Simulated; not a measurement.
**VO2: field gradients at two levels of theory**

Cell: an entry of the Crystallography Open Database (COD), its atoms then relaxed with PBE in this cell.

```cif
data_VO2
_symmetry_space_group_name_H-M 'P2_1/c'
_symmetry_Int_Tables_number 14
_cell_length_a 5.3489
_cell_length_b 4.5170
_cell_length_c 5.3750
_cell_angle_alpha 90.000
_cell_angle_beta 115.240
_cell_angle_gamma 90.000
loop_
_atom_site_label
_atom_site_type_symbol
_atom_site_symmetry_multiplicity
_atom_site_Wyckoff_symbol
_atom_site_fract_x
_atom_site_fract_y
_atom_site_fract_z
V V 4 e 0.2470 0.0061 0.2320
O5 O 4 e 0.1019 0.7962 0.8970
O9 O 4 e 0.4010 0.3029 0.0966
```

One atom of each set is listed.

First run. The numbers come from a DFT calculation (PBE, plane waves and PAW, scalar-relativistic, collinear spin, 420 eV cutoff, Γ-centred 8×8×8 k-points, Fermi–Dirac smearing 0.05 eV). Start moments as typed (μB): 1 on each V, none on the rest.

| site | V_zz (10²¹ V/m²) | η | m (μB) |
| --- | --- | --- | --- |
| V | -0.80 | 0.45 | 0.81 |
| O5 | -2.78 | 0.66 | -0.05 |
| O9 | -2.72 | 0.75 | -0.04 |

Second run. The same atoms and settings, except that the functional is PBEsol.

Question: Given the first result, estimate the second.

Answer: 

| site | V_zz | η | change of V_zz | m (μB) |
| --- | --- | --- | --- | --- |
| V | -0.83 | 0.34 | -0.03 | 0.80 |
| O5 | -2.68 | 0.69 | +0.10 | -0.04 |
| O9 | -2.63 | 0.74 | +0.09 | -0.04 |

The largest change of V_zz is on O5, from -2.78 to -2.68. In per cent, |V_zz| changes by -4 to -3 on O (all sites that start above 2).

With no gap above 0.1 eV, as in a metal, the gradients converge slowly in k; expect changes of a tenth or more on a denser mesh. Semilocal functionals can leave a metal where correlation in the d or f shell opens a gap in the real compound, and that would change the values at and beside V. All moments are parallel here, as the start or the cell imposes; many such compounds order antiparallel, where fields and spin densities carried over to other atoms largely cancel. The magnetic order is the one that the run reached from its start moments, not necessarily the measured one.
For the first run: At this cell the principal stresses reach 5 GPa in size with PBE, which can matter for small gradients.
For the second run: At this cell the PBEsol pressure is -5 GPa (principal stresses up to 9 GPa in size), so with PBEsol the cell would shrink if it were relaxed.

Timing: of two timed runs behind this (inputs of 12 atoms), the shorter took 49 s of wall time and the longer 5.3 min, on 4 threads of AMD EPYC 7B13 (Zen 3). Launch command: `dft run input.yaml --threads 4 --pin off --max-ram 8192MiB --backend cpu --events-out ev --progress --plain --runs-dir out`. The hosts were shared, and the program was a development build.
